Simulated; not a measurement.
# LiIn: stress in a strained cell

LiIn is deformed so: xy engineering shear strain of +2 %. What stress and forces result, by LAPW, PAW and all-electron datasets made for the crystal?

Computed with an electronic-structure code (DFT PBE, scalar-relativistic, unless a step's input says otherwise).

## (1) The system as given

It takes space group Fd-3m (No. 227, cubic). Conventional cell: a = 6.786 Å, b = 6.786 Å, c = 6.786 Å, α = 90.00°, β = 90.00°, γ = 90.00°. Around Li (site symmetry -43m) lie 4 Li at 2.94 Å and 4 In at 2.94 Å. In (site symmetry -43m) is surrounded by 4 Li at 2.94 Å and 4 In at 2.94 Å.

Structure file:

```xyz
4
Lattice="0.0000 3.3930 3.3930 3.3930 0.0000 3.3930 3.3930 3.3930 0.0000" Properties=species:S:1:pos:R:3 pbc="T T T"
Li    0.0000    0.0000    0.0000
Li    1.6965    1.6965    1.6965
In    3.3930    3.3930    3.3930
In    5.0895    5.0895    5.0895
```

Atoms are numbered in the order of the input: Li1, Li2, In3, In4.

## (2) The deformed structure

Space group Fd-3m before, Imma after.

## (3) All-electron LAPW

Contents of input.yaml:

```yaml
crystal:
  lattice:
    - [0.03393, 3.393, 3.393]
    - [3.393, 0.03393, 3.393]
    - [3.42693, 3.42693, 0.0]
  atoms:
    - { symbol: Li, position: [0.0, 0.0, 0.0] }
    - { symbol: Li, position: [0.25, 0.25, 0.25] }
    - { symbol: In, position: [0.5, 0.5, 0.5] }
    - { symbol: In, position: [0.75, 0.75, 0.75] }
kpoints:
  mp_grid: { grid: [9, 9, 9] }
scf:
  occupations: { method: fermi_dirac, width: 0.03 }
hamiltonian:
  xc: pbe
  pseudopotentials: { kind: all_electron, lapw: { basis_error: 0.001 } }
output:
  forces: true
  stress: true
  eigenvalues: true
```

Started as:

```console
$ dft run input.yaml --threads 1 --pin off --max-ram 4096MiB --backend cpu --events-out ev --progress --plain --runs-dir out
```

## (4) PAW on the default files

input.yaml: that of step 3 with these lines changed.

```diff
@@ -16,3 +16,3 @@
   xc: pbe
-  pseudopotentials: { kind: all_electron, lapw: { basis_error: 0.001 } }
+  pseudopotentials: { kind: paw }
 output:
@@ -21 +21,2 @@
   eigenvalues: true
+  efg: { contact_densities: true }
```

## (5) All-electron PAW on datasets made for the crystal

input.yaml: that of step 4 with these lines changed.

```diff
@@ -16,3 +16,3 @@
   xc: pbe
-  pseudopotentials: { kind: paw }
+  pseudopotentials: { kind: all_electron, datasets: crystal }
 output:
```

(Steps that only read results are left out.)

Before running it: what results should come out? Wanted: pressure; largest shear or deviatoric stress.

**Answer**, as computed:

| quantity | value |
| --- | --- |
| pressure | LAPW 1.86, PAW 1.85, crystal datasets 1.86 GPa |
| largest shear or deviatoric stress (LAPW) | 0.54 GPa |

What this shows: The largest part of the stress beyond the pressure is 0.54 GPa in size, in the xy component; the atoms are carried along and not relaxed. No run of the undeformed cell stands beside it, so the pressure holds what the given cell had before the change. PAW: stress within 0.01 GPa of LAPW, forces within 1 meV/Å. Crystal datasets: stress within 0.01 GPa of LAPW, forces within 1 meV/Å.

Timing: 3 timed runs behind this (inputs of 4 atoms) took 10 to 62 s of wall time each, on one thread of Intel Xeon at 2.7 GHz. The hosts were shared, so the times are rough. The program was a development build.
